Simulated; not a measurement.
Crystal: TiSe2.

```
Se Ti
1.0
     3.53600    0.00000    0.00000
    -1.76800    3.06227    0.00000
     0.00000    0.00000    6.00400
Se Ti
2 1
Cartesian
  1.7680 1.0208 4.4718
  0.0000 2.0415 1.5322
  0.0000 0.0000 0.0000
```

Base run:

* Program: an electronic-structure code
* Functional: r2SCAN0
* Potentials or basis: built-in PAW
* Cutoff: 500 eV (not typed: the program's choice for these potentials)
* k mesh: 5 × 5 × 3
* Occupations: fermi-dirac, width 0.05 eV
* Spin: no spin polarisation

Its results: band gap on the k mesh 0.80 eV, indirect (least direct gap 1.32 eV); pressure 0.5 GPa; largest force 0.483 eV/Å.

The run is repeated on the same cell with these changes: functional from r2SCAN0 to rPW86-PBE; cutoff from 500 eV (not typed: the program's choice for these potentials) to 420 eV (not typed: the program's choice for these potentials); k mesh from 5 × 5 × 3 to 9 × 9 × 5. What comes out?

Band gap on the k mesh none (metal or under the smearing width); pressure 5.3 GPa; largest force 0.300 eV/Å.

Several settings changed at once, so the effect can't be laid on one alone.

Caveats: the PAW data sets come from PBE, with cores solved anew for the run's functional, which leaves a small shift of forces and pressure; the k mesh misses the band edges, so the gap on the mesh is wider than the one along the path (some runs); the thresholds are loose for stress (some runs).

Wall time of the runs with 3 atoms in the input: rPW86-PBE band structure, 11 s; r2SCAN0 band structure, 19 min. They ran on 2 threads of Intel Xeon at 2.5 GHz (Skylake/Cascade Lake). Launch command of the longer: `dft run input.yaml --threads 2 --pin off --max-ram 5632MiB --backend cpu --events-out ev --progress --plain --runs-dir out`. Each time covers all that its run computed. The hosts were shared with other jobs. The program was a development build.
